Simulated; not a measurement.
Molecular dynamics on a 2×2×1 supercell (24 atoms) of SrHI (P4/nmm), relaxed with r2SCAN+rVV10. Forces come from r2SCAN in a plane-wave code: Langevin thermostat and barostat (NPT), 100 K, steps of 1 fs. Spin polarisation is off, nuclei are classical, and the run is far too short for thermal averages.

```yaml
crystal:
  lattice:
    - [8.6056159143, 0.0, 0.0]
    - [0.0, 8.6056159143, 0.0]
    - [0.0, 0.0, 8.374619219]
  atoms:
    - { symbol: Sr, position: [0.0, 0.25, 0.1551267156] }
    - { symbol: Sr, position: [0.25, 0.0, 0.8448732844] }
    - { symbol: H, position: [0.0, 0.0, 0.0] }
    - { symbol: H, position: [0.25, 0.25, 0.0] }
    - { symbol: I, position: [0.0, 0.25, 0.6677419572] }
    - { symbol: I, position: [0.25, 0.0, 0.3322580428] }
    - { symbol: Sr, position: [0.0, 0.75, 0.1551267156] }
    - { symbol: Sr, position: [0.25, 0.5, 0.8448732844] }
    - { symbol: H, position: [0.0, 0.5, 0.0] }
    - { symbol: H, position: [0.25, 0.75, 0.0] }
    - { symbol: I, position: [0.0, 0.75, 0.6677419572] }
    - { symbol: I, position: [0.25, 0.5, 0.3322580428] }
    - { symbol: Sr, position: [0.5, 0.25, 0.1551267156] }
    - { symbol: Sr, position: [0.75, 0.0, 0.8448732844] }
    - { symbol: H, position: [0.5, 0.0, 0.0] }
    - { symbol: H, position: [0.75, 0.25, 0.0] }
    - { symbol: I, position: [0.5, 0.25, 0.6677419572] }
    - { symbol: I, position: [0.75, 0.0, 0.3322580428] }
    - { symbol: Sr, position: [0.5, 0.75, 0.1551267156] }
    - { symbol: Sr, position: [0.75, 0.5, 0.8448732844] }
    - { symbol: H, position: [0.5, 0.5, 0.0] }
    - { symbol: H, position: [0.75, 0.75, 0.0] }
    - { symbol: I, position: [0.5, 0.75, 0.6677419572] }
    - { symbol: I, position: [0.75, 0.5, 0.3322580428] }
kpoints:
  mp_grid: { grid: [2, 2, 2] }
hamiltonian:
  xc: r2scan
scf:
  occupations: { method: fermi_dirac, width: 0.02 }
md:
  ensemble: npt_langevin
  temperature: 100
  timestep: 1.0
  n_steps: 30
  initial_velocities: maxwell_boltzmann
  seed: 7455
```

Run as `dft run input.yaml --threads 4 --pin off --max-ram 4608MiB --backend cpu --events-out ev --progress --plain --runs-dir out`. It ended after 7.6 min on 4 threads of Arm Neoverse N1, with other jobs on the host; peak host memory 3.7 GiB.

| step | t (fs) | T (K) | free energy F from step 0 (meV/atom) | kinetic energy (meV/atom) | pressure (GPa) | volume (Å³/atom) | largest force (eV/Å) |
| --- | --- | --- | --- | --- | --- | --- | --- |
| 0 | 0 | 96 | 0.0 | 12.4 | 0.80 | 25.84 | 0.01 |
| 1 | 1 | 93 | 0.1 | 12.1 | 0.80 | 25.84 | 0.07 |
| 2 | 2 | 91 | 0.2 | 11.8 | 0.79 | 25.85 | 0.13 |
| 3 | 3 | 92 | 0.5 | 11.9 | 0.77 | 25.87 | 0.19 |
| 4 | 4 | 92 | 0.8 | 11.9 | 0.75 | 25.89 | 0.25 |
| 5 | 5 | 83 | 1.2 | 10.7 | 0.71 | 25.92 | 0.30 |
| 6 | 6 | 79 | 1.5 | 10.2 | 0.67 | 25.95 | 0.34 |
| 7 | 7 | 81 | 1.8 | 10.5 | 0.63 | 25.98 | 0.37 |
| 8 | 8 | 78 | 1.9 | 10.1 | 0.59 | 26.02 | 0.39 |
| 9 | 9 | 77 | 2.0 | 10.0 | 0.54 | 26.06 | 0.39 |
| 10 | 10 | 80 | 1.9 | 10.3 | 0.48 | 26.10 | 0.39 |

The temperature starts at 96 K, is lowest at step 9 (77 K, 9 fs) and ends at 80 K. The thermostat hasn't had time to restore it. The job's limit cut the run after 10 of 30 steps.

Positions (Å) and forces (eV/Å) at step 10:
```
cell (Å): 8.635 0.000 0.000; 0.000 8.635 0.000; 0.000 0.000 8.403
Sr  -0.005   2.148   1.287    -0.015   0.000   0.004
Sr   2.154   0.005   7.119     0.041  -0.110  -0.145
H   -0.012   0.009  -0.067    -0.015  -0.039   0.175
H    2.106   2.046  -0.048     0.132   0.329   0.159
I   -0.003   2.159   5.611     0.008  -0.003   0.002
I    2.165  -0.004   2.793    -0.042   0.018  -0.051
Sr  -0.007   6.476   1.306     0.033  -0.018  -0.063
Sr   2.167   4.318   7.092    -0.053  -0.027  -0.006
H    0.001   4.281  -0.030     0.047   0.089   0.082
H    2.160   6.502  -0.019    -0.036  -0.080   0.054
I   -0.004   6.487   5.608    -0.007  -0.022   0.062
I    2.156   4.321   2.802    -0.016  -0.037  -0.127
Sr   4.310   2.170   1.307     0.016  -0.004  -0.026
Sr   6.469   0.012   7.116    -0.036  -0.059  -0.028
H    4.346   0.013   0.086    -0.046  -0.001  -0.193
H    6.451   2.206  -0.028     0.040  -0.112   0.087
I    4.327   2.161   5.613    -0.025  -0.018   0.049
I    6.493  -0.014   2.790    -0.031   0.063  -0.054
Sr   4.312   6.478   1.285     0.004   0.000   0.098
Sr   6.501   4.322   7.104    -0.117   0.038  -0.061
H    4.328   4.373  -0.028    -0.060  -0.152   0.055
H    6.446   6.444   0.046     0.102   0.085  -0.118
I    4.298   6.464   5.604     0.076   0.073   0.075
I    6.478   4.314   2.786    -0.002  -0.011  -0.030
```
